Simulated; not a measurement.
Crystal: TaAl3.

```
CELL_PARAMETERS angstrom
-1.92060 1.92060 4.27010
1.92060 -1.92060 4.27010
1.92060 1.92060 -4.27010
ATOMIC_POSITIONS crystal
Ta 0.50000 0.50000 0.00000
Al 0.25000 0.75000 0.50000
Al 0.75000 0.25000 0.50000
Al 0.00000 0.00000 0.00000
```

```yaml
Program: an electronic-structure code
Task: relaxation of cell and atoms
Functional: PBEsol
Dispersion: D4
Potentials_or_basis: built-in PAW
Cutoff: "420 eV (not typed: the program's choice for these potentials)"
k_mesh: 10 × 10 × 10
Occupations: fermi-dirac, width 0.05 eV
Spin: no spin polarisation
```

At the start: volume 15.75 Å³/atom.

Q: Where does the relaxation end?

A: It ends after 5 steps and the volume is 15.36 Å³/atom (-2.5 %); space group I4/mmm (No. 139, to 0.05 Å).

Step by step:
```
step  energy change (eV)  largest force (eV/Å)  volume (Å³)
   1              0.0000                0.0000        63.00
   2             -0.0046                0.0000        60.19
   3             -0.0177                0.0000        61.48
   4             -0.0177                0.0000        61.44
   5             -0.0172                0.0000        61.44
```

Final structure:
```
Ta Al
1.0
    -1.90554    1.90554    4.23039
     1.90554   -1.90554    4.23039
     1.90554    1.90554   -4.23039
Ta Al
1 3
Direct
  0.50000 0.50000 0.00000
  0.25000 0.75000 0.50000
  0.75000 0.25000 0.50000
  0.00000 0.00000 0.00000
```

Caveat: the plane-wave basis is chosen anew once the cell has moved, so the energies of steps on either side of that aren't comparable; pairwise dispersion overbinds metals, which lowers pressure and volume; the PAW data sets come from PBE, with cores solved anew for the run's functional, which leaves a small shift of forces and pressure.

Time and hardware: the PBEsol+D4 cell relaxation behind this (4 atoms in its input) took 19 s of wall time on 2 threads of Intel Xeon Platinum 8488C (Sapphire Rapids), with a peak memory of 0.48 GiB. The command was `dft run input.yaml --threads 2 --pin off --max-ram 5632MiB --backend cpu --events-out ev --progress --plain --runs-dir out`. The host was shared, so the time is rough. The program was a development build.
